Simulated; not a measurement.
## Calculated with an electronic-structure code: Li3Sb, settings compared

The command:

```bash
dft run input.yaml --threads 1 --pin off --max-ram 2560MiB --backend cpu --events-out ev --progress --plain --runs-dir out
```

Input:

```yaml
crystal:
  lattice:
    - [4.75826, 0.0, 0.0]
    - [-2.37913, 4.120779, 0.0]
    - [0.0, 0.0, 8.410208]
  atoms:
    - { symbol: Sb, position: [0.3333, 0.6667, 0.25] }
    - { symbol: Sb, position: [0.6666, 0.3333, 0.75] }
    - { symbol: Li, position: [0.0, 0.0, 0.25] }
    - { symbol: Li, position: [0.0, 0.0, 0.75] }
    - { symbol: Li, position: [0.3333, 0.6667, 0.583] }
    - { symbol: Li, position: [0.6666, 0.3333, 0.083] }
    - { symbol: Li, position: [0.3333, 0.6667, 0.917] }
    - { symbol: Li, position: [0.6667, 0.3334, 0.417] }
  symmetry: { tolerance: 0.0003 }
kpoints:
  mp_grid: { grid: [5, 5, 2], shift: [0, 0, 0] }
magnetization:
  spin_polarized: false
scf:
  occupations: { method: gaussian, width: 0.0146 }
hamiltonian:
  pseudopotentials: { kind: paw }
  xc: pbe
basis:
  ecutwfc: 420
output:
  forces: true
  stress: true
  eigenvalues: true
```

Origin of the cell: a database entry, scaled a little.

Output of this run (shortened):

```
SCF iter   1: F=—  HF=-14202.185356 eV  Δρ=9.72e-4  dr2=2.65e-3
SCF iter   2: F=—  HF=-14202.183461 eV  Δρ=7.51e-4  dr2=1.66e-3  defer=19
SCF iter   3: F=—  HF=-14202.183146 eV  Δρ=2.43e-4  dr2=1.90e-4  defer=11
SCF iter   4: F=—  HF=-14202.183141 eV  Δρ=1.16e-4  dr2=2.39e-5  defer=11
SCF iter   5: F=—  HF=-14202.183090 eV  Δρ=2.93e-5  dr2=1.18e-6  defer=11
SCF iter   6: F=-14202.183089 eV  HF=-14202.183089 eV  Δρ=4.65e-6  dr2=2.68e-8
SCF 1 converged in 6 iterations: F = -14202.183089 eV  dr2 = 2.68e-8
SCF converged after 6 iterations
Free energy (F): -14202.183089 eV
Harris-Foulkes:  -14202.183089 eV  (|F-HF|=2.77e-8)
Internal energy: -14202.183089 eV  (E = F + TS)
E sigma→0 (E₀):  -14202.183089 eV
Fermi energy:    4.486769 eV
--- Per-component energies (eV) ---
  E_band       = -964.920490
  E_kinetic    = 545.554839
  E_local      = -4719.072221  (includes V_loc(G=0)·N_el)
  E_nonlocal   = 527.609515
  E_hartree    = 2014.716955
  E_xc         = -341.098304
  E_vxc        = -275.544640  (∫ρ·V_xc dr)
  E_paw        = -9280.960195  (= ΣΔE_a)
  E_vpaw       = -1072.889791  (= ΣTr[D̂ρ^β])
  E_aug_tail   = 0.000057  (compensation charges beyond the density's cutoff)
  E_ewald      = -2948.933736
  E_smearing   = -0.000000  (= −TS)
  Σ components = -14202.183089   (vs F -14202.183089, Δ=0.00e0)
--- Forces (eV/Å), atoms counted from 1 ---
  atom   1  Sb     0.000000    -0.000000     0.000000
  atom   2  Sb     0.000000     0.000000     0.000000
  atom   3  Li    -0.000000    -0.000000     0.000000
  atom   4  Li    -0.000000     0.000000     0.000000
  atom   5  Li    -0.000000    -0.000000     0.120388
  atom   6  Li     0.000000     0.000000     0.120388
  atom   7  Li     0.000000    -0.000000    -0.120388
  atom   8  Li    -0.000000     0.000000    -0.120388
  max |Σ_I F_I| component: 3.47e-17 eV/Å
--- Stress (GPa, compression-positive) ---
       -1.250715       0.000000       0.000000
        0.000000      -1.250715       0.000000
        0.000000       0.000000      -0.764017
  P = ⅓ Tr σ = -1.0885 GPa (-10.885 kbar)
```

The same input was run again with these changes:

1. `scf.convergence.dr2_threshold` default → 1.0e-08; `hamiltonian.xc` pbe → revpbe
2. `scf.occupations.width` 0.0146 → 0.001
3. `basis.ecutwfc` 420 → "350 eV"; `basis.ecutrho_ratio` default → 6
4. `scf.occupations` { method: gaussian, width: 0.0146 } → { method: methfessel_paxton, width: 2.0 }; `scf.max_iter` default → 75

```json
{"run": "base", "end": "converged", "SCF iterations": "6", "P (GPa)": "-1.09", "max force component (eV/Å)": "0.120", "moment (μB)": "–", "ΔE(σ→0) (meV/atom)": "0"}
{"run": "1", "end": "converged", "SCF iterations": "7", "P (GPa)": "-0.19", "max force component (eV/Å)": "0.122", "moment (μB)": "–", "ΔE(σ→0) (meV/atom)": "–"}
{"run": "2", "end": "converged", "SCF iterations": "6", "P (GPa)": "-1.09", "max force component (eV/Å)": "0.120", "moment (μB)": "–", "ΔE(σ→0) (meV/atom)": "0.00"}
{"run": "3", "end": "converged", "SCF iterations": "6", "P (GPa)": "-1.09", "max force component (eV/Å)": "0.120", "moment (μB)": "–", "ΔE(σ→0) (meV/atom)": "1.24"}
{"run": "4", "end": "converged", "SCF iterations": "7", "P (GPa)": "-1.89", "max force component (eV/Å)": "0.064", "moment (μB)": "–", "ΔE(σ→0) (meV/atom)": "40.83"}
```

Energies are compared only where functional, datasets, charge and starting cell are the same.

Not properties of the system: run 4 (a smearing of electronvolts).

Caveats of the base run: no spin-orbit coupling, though heavy elements are present.

Run 1: forces of this functional can be a tenth off on datasets made under PBE.
Run 3: the cutoff lies below the datasets' advice.
Run 4: the k mesh is coarse if the cell is a metal; wide smearing.

Time of the base run: 3.2 s of wall time on 1 CPU thread(s) of a shared host, from the program's own first density.
